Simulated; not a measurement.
# SrGa4: competing structures

Method: DFT PBE, scalar-relativistic, plane waves, PAW. Settings: cutoff 420 eV, Γ-centred meshes no coarser than 0.19 Å⁻¹ for metals and 0.3 Å⁻¹ for insulators (2π included), Gaussian smearing.

All energies are static (0 K, no zero-point motion). The comparison covers the computed candidates alone. For metals, differences of a few meV/atom aren't resolved. No run is spin-polarised.

```csv
#,started from,space group,atoms,V (Å³/atom),ΔE (meV/atom),gap on mesh (eV)
1,database cell,I4/mmm (No. 139),5,21.8,0,0.00
2,"sites of a reported SiF4 cell, changed",Im-3m (No. 229),5,34.3,1021,0.00
```

The lowest structure: Space group I4/mmm (No. 139), tetragonal, a = 4.497 Å, c = 10.789 Å. Around Sr lie 16 Ga at 3.42–3.51 Å; around Ga on Wyckoff site d (2 atoms of the primitive cell) lie 4 Ga at 2.66 Å, 4 Ga at 3.18 Å and 4 Sr at 3.51 Å; Ga on Wyckoff site e (2 atoms of the primitive cell) is coordinated by 5 Ga at 2.54–2.66 Å. Its energy against the elements is -0.42 eV/atom. Energies over the elements count from the lowest elemental structures computed at the same level, with no empirical corrections.

```xyz
5
Lattice="-2.2484 2.2484 5.3945 2.2484 -2.2484 5.3945 2.2484 2.2484 -5.3945" Properties=species:S:1:pos:R:3 pbc="T T T"
Sr    0.0000    0.0000    0.0000
Ga    0.0000    2.2484    2.6972
Ga    2.2484    0.0000    2.6972
Ga    0.0000    0.0000    4.1244
Ga    0.0000    0.0000    6.6645
```

The second: Space group Im-3m (No. 229), cubic, a = 6.998 Å. Around Sr lie 8 Ga at 3.03 Å; Ga is coordinated by 2 Sr at 3.03 Å and 6 Ga at 3.50 Å.

Timing: 7 of the runs behind this took 2.9 s to 4.2 min of wall time each (median 44 s), on 1 to 2 threads of Arm Neoverse V1 or Intel Xeon Platinum 8375C (Ice Lake), where recorded. Some hosts were shared with other jobs. The program was a development build.
